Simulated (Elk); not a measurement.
# Deep levels in AgPd

```
CELL_PARAMETERS angstrom
1.41194 0.81519 4.63436
-1.41194 0.81519 4.63436
0.00000 -1.63037 4.63436
ATOMIC_POSITIONS crystal
Ag 0.00000 0.00000 0.00000
Pd 0.50000 0.50000 0.50000
```

Atom numbers follow the list: Ag1, Pd2.

The cell is the one relaxed in the Materials Project (mp-1229012), not relaxed further here; entries there can be hypothetical.

Spin polarisation is left out, and whether a magnetic state lies lower isn't shown here.

Level of theory: DFT, PBE, all-electron APW+lo, Dirac cores, scalar-relativistic bands (Elk 11.2.3 with local patches).

Numerical set-up: a Γ-centred 12×12×12 k mesh, Fermi–Dirac smearing of 0.0816 eV, R·Kmax = 8 on the mean sphere radius, lmax = 10, no spin polarisation; no run of a second program bears this one out, and levels, gaps and moments can depend on Elk's basis and start.

Levels are Kohn–Sham eigenvalues in eV below the Fermi level. Cores are solved by the Dirac equation on point nuclei, without Breit or QED terms; the bands are scalar-relativistic. These are initial-state values: measured binding energies are usually larger (except deep s levels of the heaviest atoms), while splittings and shifts carry over better.

Ag1 (sphere radius 2.46 bohr, 45.69 e inside): 1s 25312.8, 2s 3723.4, 2p1/2 3459.8, 2p3/2 3284.4, 3s 679.95, 3p1/2 575.13, 3p3/2 544.18, 3d3/2 358.67, 3d5/2 352.43
Pd2 (sphere radius 2.46 bohr, 44.71 e inside): 1s 24151.9, 2s 3524.5, 2p1/2 3269.0, 2p3/2 3109.6, 3s 634.42, 3p1/2 533.61, 3p3/2 505.82, 3d3/2 327.39, 3d5/2 321.85

**Question.** What are the spin–orbit splittings of the core shells of Ag1?

**Answer.** 2p 175.4 eV, 3p 31.0 eV, 3d 6.2 eV.

Shifts from these values (positive: deeper below the Fermi level) under changes of the run:

```json
{"change": "volume scaled by 0.96", "Ag1 1s (eV)": "+0.09", "Ag1 3d5/2 (eV)": "+0.10", "Pd2 1s (eV)": "+0.07", "Pd2 3d5/2 (eV)": "+0.09"}
{"change": "volume scaled by 1.04", "Ag1 1s (eV)": "-0.08", "Ag1 3d5/2 (eV)": "-0.10", "Pd2 1s (eV)": "-0.07", "Pd2 3d5/2 (eV)": "-0.09"}
{"change": "volume scaled by 1.02", "Ag1 1s (eV)": "-0.04", "Ag1 3d5/2 (eV)": "-0.05", "Pd2 1s (eV)": "-0.04", "Pd2 3d5/2 (eV)": "-0.04"}
```

Timing: 4 timed runs behind this (inputs of 2 atoms) needed 66 s to 3 min of wall time each, on one thread (processor not recorded). Launch command of the longest: `OMP_NUM_THREADS=1 elk`.
